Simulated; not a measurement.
**Phonons of BN**

The computed numbers are results of r²SCAN, scalar-relativistic (no spin polarisation) in a plane-wave PAW code at 500 eV, Gaussian smearing of 0.05 eV. The datasets are the program's generated set soft_2.

```
CELL_PARAMETERS angstrom
2.50089 0.00000 0.00000
-1.25044 2.16583 0.00000
0.00000 0.00000 6.88719
ATOMIC_POSITIONS crystal
B 0.33333 0.66667 0.25000
B 0.66667 0.33333 0.75000
N 0.33333 0.66667 0.75000
N 0.66667 0.33333 0.25000
```

The chain of runs began from a cell as deposited in COD, expanded in volume.

Force constants come from finite displacements in a 2×2×1 supercell (the unit cell's 10×10×4 k-mesh, folded to it); the long-range dipole term is not included. Points in reciprocal vectors of this cell: Γ = (0.000, 0.000, 0.000), M = (0.500, 0.000, 0.000), K = (0.333, 0.333, 0.000), A = (0.000, 0.000, 0.500), L = (0.500, 0.000, 0.500), H = (0.333, 0.333, 0.500).

The supercell isn't repeated along every axis, so wave vectors with a part along such an axis can't be had from it and are left out, and thermodynamic sums miss that dispersion.

Frequencies at the named points (cm⁻¹, imaginary ones negative):
```
point                                               ω (cm⁻¹)
    Γ             0 0 0 40 40 93 775 824 1369 1369 1369 1369
    M  314 314 562 564 633 647 1175 1177 1264 1265 1309 1317
    K  324 324 621 621 882 886 1091 1091 1184 1184 1342 1348
```

Task: Is the structure dynamically stable along this path, and where does the spectrum end?

Result: Yes: no branch is imaginary beyond numerical noise. The highest frequency is 1386 cm⁻¹, between Γ and M. Points that don't fit the supercell are interpolated. The crystal has a gap, so without the dipole term Γ lacks its LO–TO splitting and the top of the spectrum may be off.

Task: What does the harmonic approximation give for the vibrational free energy, entropy and heat capacity?

Result: Zero-point energy 155.9 meV/atom.
| T (K) | F_vib (meV/atom) | S (J/K per mole of atoms) | C_V (J/K per mole of atoms) |
| --- | --- | --- | --- |
| 100 | 155.6 | 0.9 | 2.1 |
| 200 | 153.3 | 3.6 | 6.0 |
| 300 | 148.0 | 6.7 | 9.7 |
| 400 | 139.4 | 10.0 | 13.0 |
| 500 | 127.4 | 13.2 | 15.6 |
| 600 | 112.2 | 16.2 | 17.6 |
| 700 | 93.9 | 19.0 | 19.1 |
| 800 | 72.9 | 21.6 | 20.2 |
| 900 | 49.2 | 24.1 | 21.0 |
| 1000 | 23.1 | 26.3 | 21.7 |

The highest mode, 1386 cm⁻¹, is worth 1990 K. At 300 K the heat capacity has reached 39 % of the classical limit 3R = 24.9 J/K per mole of atoms, since the stiffer modes are still partly frozen out.

It ran for 67 s on 4 threads of Intel(R) Xeon(R) Processor @ 2.50GHz (Skylake/Cascade Lake), on a shared host, peak memory 1.3 GiB.

The structure is built of weakly bound layers, and this functional has no dispersion term, so their spacing and all that hangs on it (volume, the soft elastic constants, low modes, dielectric constants) are poorly given.
